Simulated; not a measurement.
Runs of the program on CoO. It takes space group I4/mmm (No. 139, tetragonal). Conventional cell: a = 3.016 Å, b = 3.016 Å, c = 4.215 Å, α = 90.00°, β = 90.00°, γ = 90.00°. Around Co (site symmetry 4/mmm) lie 6 O at 2.11 to 2.13 Å. O (site symmetry 4/mmm) is surrounded by 6 Co at 2.11 to 2.13 Å.

```tsv
spin	U	fixed moment (μB)	gap on the mesh (eV)	pressure (GPa)	moment (μB)
collinear, ferromagnetic start	Co d U = 3 eV	-	0.55	-7.7	3.00
collinear, program default start	Co d U = 3 eV	0	-	-29.2	0.00
collinear, random start	Co d U = 7 eV	-	1.81	(a)	3.00
collinear, random start	Co d U = 3 eV	-	0.55	-7.7	3.00
```

Alike in all rows: task single point; level LDA+U; potentials or basis built-in PAW; cell as given; k mesh 9 × 9 × 9; cutoff (eV) 420; smearing gaussian 0.05 eV.

Question: Fill in the values left out.

Answer: (a) -2.1.

Caveats: the magnetic or orbital state may not be the lowest; the PAW data sets come from PBE, with cores solved anew for the run's functional, which leaves a small shift of forces and pressure; odd divisions of the mesh miss points on the zone boundary, where band edges often lie, so the gap on the mesh can be too wide (some runs); a cell with one magnetic atom can't hold antiferromagnetic order, which such compounds often take (some runs); the pressure on the cell as given is tens of GPa (some runs); the total moment is fixed, so each spin has its own Fermi level (some runs); the thresholds are loose for stress (some runs).

A k mesh can miss the band edges.

Runs at the PBE level aren't shown here.

Time and hardware: 4 timed runs behind this (LDA+U single point; inputs of 2 atoms) took 22 to 74 s of wall time each, on 2 threads of Intel Xeon Platinum 8259CL (Skylake/Cascade Lake). Launch command: `dft run input.yaml --threads 2 --pin off --max-ram 5632MiB --backend cpu --events-out ev --progress --plain --runs-dir out`. The hosts were shared, and the program was a development build.
